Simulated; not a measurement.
SnAu

Computed with an electronic-structure code (plane waves, PAW, 420 eV cutoff): PBE with spin–orbit coupling, two-component spinors, Γ-centred 10×10×6 mesh, 0.05 eV Gaussian smearing. The datasets are the program's generated set soft_2.

```xyz
4
Lattice="4.4070 0.0000 0.0000 -2.2035 3.8166 0.0000 0.0000 0.0000 5.6254" Properties=species:S:1:pos:R:3 pbc="T T T"
Sn    0.0000    2.5444    1.4063
Sn    2.2035    1.2722    4.2190
Au    0.0000    0.0000    0.0000
Au    0.0000    0.0000    2.8127
```

The chain of runs began from a cell as deposited in COD, expanded in volume. Of that entry: the entry's cell lengths or inner coordinates differ somewhat from later room-temperature determinations.

The cell has space group P6_3/mmc (read at 0.01 Å). In it the stress is 0.04, 0.04, 0.04, 0.00, 0.00, 0.00 GPa and the largest force component 0.000 eV/Å. Each change below starts from this cell, without further relaxation. Stress is in GPa, positive in compression, in the order xx, yy, zz, yz, xz, xy; energies are counted from the cell above and are free energies with the smearing's entropy, which match forces and stress in a metal.

Task: What happens when atom 4 (Au) is moved by 0.05 Å along y?

Result: The energy changes by 3.7 meV per cell, and the force on it along the shift is -0.150 eV/Å (−F/u = 3.00 eV/Å²). Stress: 0.05, 0.09, 0.06, -0.03, 0.00, 0.00.
| atom | Fx (eV/Å) | Fy | Fz |
| --- | --- | --- | --- |
| Sn1 | 0.000 | 0.110 | -0.008 |
| Sn2 | 0.000 | 0.098 | 0.007 |
| Au3 | 0.000 | -0.058 | 0.000 |
| Au4 | 0.000 | -0.150 | 0.001 |
In a harmonic crystal the energy would rise by −½F·u = ½ × 3.00 × 0.05² eV = 3.8 meV, which matches.

Task: What stress follows from an engineering strain of 1 % in xz, atoms carried along?

Result: 0.04, 0.05, 0.05, 0.00, -0.22, 0.00 GPa; the energy changes by 0.6 meV per cell.
The change of the stress over the strain gives a clamped-atom stiffness of about 22 GPa for this component.

Run times: 3 timed runs behind this (inputs of 4 atoms) needed 1.7 to 3.5 min of wall time each, on 4 threads of AMD EPYC 7R43 (Zen 3). Launch command: `dft run input.yaml --threads 4 --pin off --max-ram 7168MiB --backend cpu --events-out ev --progress --plain --runs-dir out`. The hosts were shared, so the times are rough. The program was a development build.
